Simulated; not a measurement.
**CoGe (C2/m)**

Computed with DFT r2SCAN, scalar-relativistic, plane waves, PAW.

Cutoff 500 eV; k points 10×10×8 on the computed 8-atom cell (Γ-centred); Gaussian smearing, width 0.10 eV; no spin polarisation.

The structure is relaxed at this level of theory with its symmetry kept. Whether it is the stable form of this composition wasn't checked.

```cif
data_structure
_symmetry_space_group_name_H-M 'C2/m'
_symmetry_Int_Tables_number 12
_cell_length_a 11.6066
_cell_length_b 3.7142
_cell_length_c 4.8742
_cell_angle_alpha 90.000
_cell_angle_beta 99.246
_cell_angle_gamma 90.000
_cell_volume 207.40
loop_
_atom_site_label
_atom_site_type_symbol
_atom_site_symmetry_multiplicity
_atom_site_Wyckoff_symbol
_atom_site_fract_x
_atom_site_fract_y
_atom_site_fract_z
_atom_site_occupancy
Co1 Co 2 a 0.00000 0.00000 0.00000 1
Co2 Co 2 c 0.00000 0.00000 0.50000 1
Co3 Co 4 i 0.30459 0.50000 0.67471 1
Ge1 Ge 4 i 0.31621 0.50000 0.18228 1
Ge2 Ge 4 i 0.06854 0.50000 0.27983 1
```

Q: Formation energy from the elements' standard states (uncorrected)?

A: -0.062 eV/atom.

Q: Density of states at the Fermi level?

A: 3.81 states/eV per cell.

Q: Löwdin character within 0.5 eV of the Fermi level?

A: Co 3d 77 %, Ge 4p 16 %.

Q: Bader charges (e)?

A: Co (1 in the cell) -0.14, Co (1 in the cell) -0.18, Co (2 in the cell) -0.16, Ge (2 in the cell) 0.13, Ge (2 in the cell) 0.19.

A ferromagnetic start lost its moments in a first run, so spin was left out; other magnetic orders weren't tried.

Cost: 1 run of about 16 core-minutes, on Arm Neoverse V2 (shared hosts).